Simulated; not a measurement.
Input and command of a calculation (plane waves; scalar-relativistic PAW potentials unless the input names others):

```yaml
crystal:
  lattice:
    - [5.0201408766, 0.0, 0.0]
    - [-2.5100704383, 4.3475695297, 0.0]
    - [0.0, 0.0, 5.5089608854]
  atoms:
    - { symbol: Xx, position: [0.4706499491, -0.012589084, 0.3294748432] }
    - { symbol: Si, position: [-0.0054070753, 0.4690254273, 0.6683239077] }
    - { symbol: Si, position: [0.5227199317, 0.515537923, 0.0022012491] }
    - { symbol: O, position: [0.4125306447, 0.260696799, 0.2193912046] }
    - { symbol: O, position: [0.7349100564, 0.1637748871, 0.5356338721] }
    - { symbol: O, position: [0.8395522091, 0.5980106307, 0.861295105] }
    - { symbol: O, position: [0.2702334478, 0.4282948624, 0.7854864841] }
    - { symbol: O, position: [0.1651363027, 0.7512786228, 0.4757104641] }
    - { symbol: O, position: [0.5987676976, 0.8471411936, 0.1224828701] }
basis:
  ecutwfc: 420
kpoints:
  mp_grid: { grid: [6, 6, 4] }
hamiltonian:
  xc: pbe
scf:
  occupations: { method: gaussian, width: 0.05 }
  max_iter: 75
output:
  forces: true
  eigenvalues: true
  stress: true
```

```bash
dft run input.yaml --threads 2 --pin off --max-ram 5120MiB --backend cpu --events-out ev --progress --plain --runs-dir out
```

Task: Will this input run?

Result: The program refuses it, because of an unknown element (crystal.atoms[0].symbol: "Si" → "Xx"). With the sound run's settings it is accepted.

Abridged log:
```
Error: YAML parse error: error: line 7 column 17: `Xx` is not an element symbol (H … Og, case-exact)
 --> <input>:7:17
  |
5 |     - [0.0, 0.0, 5.5089608854]
6 |   atoms:
7 |     - { symbol: Xx, position: [0.4706499491, -0.012589084, 0.3294748432] }
  |                 ^ `Xx` is not an element symbol (H … Og, case-exact)
8 |     - { symbol: Si, position: [-0.0054070753, 0.4690254273, 0.6683239077] }
9 |     - { symbol: Si, position: [0.5227199317, 0.515537923, 0.0022012491] }
  |
```